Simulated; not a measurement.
**SiO₂: zone-centre modes**

These are results of DFT PBE+D3(BJ), scalar-relativistic, plane waves, PAW, not measurements. Settings: plane waves to 420 eV, k-mesh 6×6×4 (Γ-centred), Gaussian smearing 0.05 eV. No spin polarisation.

Zero of the scan (relaxed at this level):

```xyz
9
Lattice="4.9153 0.0000 0.0000 -2.4576 4.2568 0.0000 0.0000 0.0000 5.4221" Properties=species:S:1:pos:R:3 pbc="T T T"
Si    2.2911    0.0000    3.6147
Si   -1.1456    1.9842    1.8074
Si    1.3121    2.2726    0.0000
O     0.3387    1.7459    1.1941
O     0.7763    3.6771    4.8088
O    -1.1150    3.0905    3.0015
O     1.3426    1.1663    4.2280
O     2.7964    2.5109    0.6133
O     3.2339    0.5796    2.4206
```

Harmonic modes by finite displacements of 0.02 Å, without the LO–TO term.

**Question.** At this geometry, is the structure stable against these modes?

**Answer.** Yes: no mode is imaginary beyond 10 cm⁻¹, and only the three translations lie near zero.

**Question.** List the wavenumbers in cm⁻¹.

**Answer.** 0, 0, 0, 128, 128, 219, 256, 256, 336, 338, 374, 374, 430, 430, 451, 478, 676, 676, 751, 776, 776, 1028, 1028, 1038, 1047, 1120, 1120.

Cost: 1 run of about 1.6 core-minutes, on Intel Xeon 6975P-C (Granite Rapids) (shared hosts).